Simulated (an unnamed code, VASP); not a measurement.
# Ti2O in VASP and in the unnamed code

```
CELL_PARAMETERS angstrom
2.97886 0.00000 0.00000
-1.48943 2.57977 0.00000
0.00000 0.00000 21.36400
ATOMIC_POSITIONS crystal
Ti 0.33333 0.66667 0.32765
Ti 0.66667 0.33333 0.44742
Ti 0.33333 0.66667 0.55378
Ti 0.66667 0.33333 0.67073
O 0.00000 0.00000 0.38754
O 0.00000 0.00000 0.61148
```

Alike in both runs: functional PBE; k mesh 12 × 12 × 1; occupations gaussian, width 0.1 eV; no spin polarisation.

The unnamed code relaxed the structure, and its values are those at the end. VASP's run is a single point on that final structure, the one shown.

|  | VASP | unnamed code |
| --- | --- | --- |
| version | VASP 6.6.1 | unnamed code |
| potentials or method | VASP PAW PBE potentials, release 64 (Ti_sv, O) | scalar-relativistic, plane waves, PAW |
| plane-wave cutoff (eV) | 520 | 420 |
| valence electrons in the cell | 60 | 60 |

```tsv
	VASP	unnamed code	unnamed code less VASP
gap on the k mesh at the Fermi level (eV)	none	none	-
rms of the force components (eV/Å)	0.097	0.106	+0.0088
```

A gap of «none» marks a metal or a gap that the smearing closes.

Caveats: semilocal functionals often make such compounds metallic where correlation or magnetic order opens a gap, which also shifts bond lengths.
